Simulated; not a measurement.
**How much do the gradients of Li₈PbO₆ depend on the method?**

Cell: a structure deposited in the COD, its atoms then relaxed with PBE in this cell.

Space group R-3:H (No. 148); a = 5.5430, c = 15.6300 Å, γ = 120.00°.

| site | Wyckoff | site symmetry | x | y | z |
| --- | --- | --- | --- | --- | --- |
| Li1 | 6c | 3. | 0.0000 | 0.0000 | 0.3488 |
| Li3 | 18f | 1 | 0.3165 | 0.3531 | 0.4545 |
| Pb | 3a | -3. | 0.0000 | 0.0000 | 0.0000 |
| O | 18f | 1 | 0.6806 | 0.6603 | 0.4177 |

One atom of each set is listed; the run and its k-mesh use a cell of 15 atoms with edges of 6.11, 6.11, 6.11 Å.

First run. All values are calculated (DFT, PBE, plane waves and PAW, scalar-relativistic, 420 eV cutoff, Γ-centred 5×5×5 k-points, Fermi–Dirac smearing 0.02 eV), not measured.

```json
{"site": "Li1", "V_zz (10²¹ V/m²)": "0.067", "η": "0.00"}
{"site": "Li3", "V_zz (10²¹ V/m²)": "-0.094", "η": "0.79"}
{"site": "Pb", "V_zz (10²¹ V/m²)": "-3.88", "η": "0.00"}
{"site": "O", "V_zz (10²¹ V/m²)": "6.64", "η": "0.11"}
```

Second run. The same atoms and settings, except that the functional is r2SCAN and the cutoff is 500 eV.

(1) Given the first result, estimate the second.

Answers

(1) 

```json
{"site": "Li1", "V_zz": "0.069", "η": "0.00", "change of V_zz": "0.00"}
{"site": "Li3", "V_zz": "-0.100", "η": "0.81", "change of V_zz": "-0.01"}
{"site": "Pb", "V_zz": "-3.90", "η": "0.00", "change of V_zz": "-0.02"}
{"site": "O", "V_zz": "6.75", "η": "0.11", "change of V_zz": "+0.11"}
```

The largest change of V_zz is on O, from 6.64 to 6.75. In per cent, |V_zz| changes by +1 on Pb, +2 on O (all sites that start above 0.5).

Spin–orbit coupling is left out, which by the program's warning shifts gradients at and beside heavy atoms such as Pb by some per cent, and by up to a factor of two. With these PAW files V_zz is typically within 2 to 3 % of all-electron values, but misses above 10 % occur on Li.

Of two timed runs behind this (inputs of 15 atoms), the shorter took 24 s of wall time and the longer 31 s, on one thread of Intel Xeon Platinum 8488C (Sapphire Rapids). Launch command: `dft run input.yaml --threads 1 --pin off --max-ram 2560MiB --backend cpu --events-out ev --progress --plain --runs-dir out`. The hosts were shared, and the program was a development build.
